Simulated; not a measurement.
## Calculated ³³S NMR of the central transition for MgAl2S4

Cell: a Materials Project structure (computed, not necessarily an observed phase).

```
Mg Al S
1.0
     0.00000    5.08837    5.08837
     5.08837    0.00000    5.08837
     5.08837    5.08837    0.00000
Mg Al S
2 4 8
Direct
  0.75000 0.75000 0.75000
  0.50000 0.50000 0.50000
  0.12500 0.62500 0.12500
  0.12500 0.12500 0.62500
  0.62500 0.12500 0.12500
  0.12500 0.12500 0.12500
  0.88695 0.33916 0.88695
  0.36305 0.36305 0.91084
  0.36305 0.36305 0.36305
  0.91084 0.36305 0.36305
  0.88695 0.88695 0.88695
  0.33916 0.88695 0.88695
  0.36305 0.91084 0.36305
  0.88695 0.88695 0.33916
```

Atom numbers follow the list; atoms alike are taken as one site, whose name carries the number of the first.

All values are calculated (DFT, r2SCAN, plane waves and PAW (field gradients read without the response of the frozen cores, which leaves them typically 4 to 6 % off), scalar-relativistic, 500 eV cutoff, Γ-centred 5×5×5 k-points, Fermi–Dirac smearing 0.02 eV), not measured.

³³S has I = 3/2 and Q = -69.40 mb (Pyykkö 2018); at 35.2 T its Larmor frequency is ν₀ = 115.2 MHz. Only the quadrupole interaction is simulated: positions count from each site's isotropic chemical shift, and J coupling is left out, as are shift anisotropy and dipolar coupling, which fast spinning averages.

Problem. Simulate the second-order pattern (fast magic-angle spinning, Gaussian broadening 0.1 kHz) of site S (1 Mg at 2.41 Å, 3 Al at 2.43 Å).

Solution. The calculation gives C_Q = 2.82 MHz and η = 0.00, so ν_Q = 1.41 MHz and the centre of gravity lies at -15.0 ppm (-1.72 kHz).

| offset (kHz) | height |
| --- | --- |
| -4.478 | 0 |
| -4.346 | 1 |
| -4.214 | 4 |
| -4.082 | 4 |
| -3.951 | 4 |
| -3.819 | 4 |
| -3.687 | 5 |
| -3.555 | 5 |
| -3.423 | 5 |
| -3.291 | 5 |
| -3.159 | 5 |
| -3.028 | 5 |
| -2.896 | 5 |
| -2.764 | 24 |
| -2.632 | 76 |
| -2.500 | 47 |
| -2.368 | 38 |
| -2.236 | 34 |
| -2.104 | 32 |
| -1.973 | 31 |
| -1.841 | 30 |
| -1.709 | 30 |
| -1.577 | 31 |
| -1.445 | 32 |
| -1.313 | 33 |
| -1.181 | 36 |
| -1.050 | 39 |
| -0.918 | 46 |
| -0.786 | 62 |
| -0.654 | 100 |
| -0.522 | 14 |
| -0.390 | 0 |

An axis of threefold or higher order runs through S, so V_zz lies along it and η is zero.

The run behind this (14 atoms in its input) needed 22 s (wall time) on one thread of Intel Xeon Platinum 8375C (Ice Lake), with a peak memory of 1.3 GiB. The command was `dft run input.yaml --threads 1 --pin off --max-ram 3072MiB --backend cpu --events-out ev --progress --plain --runs-dir out`. The host was shared with other jobs. The program was a development build.
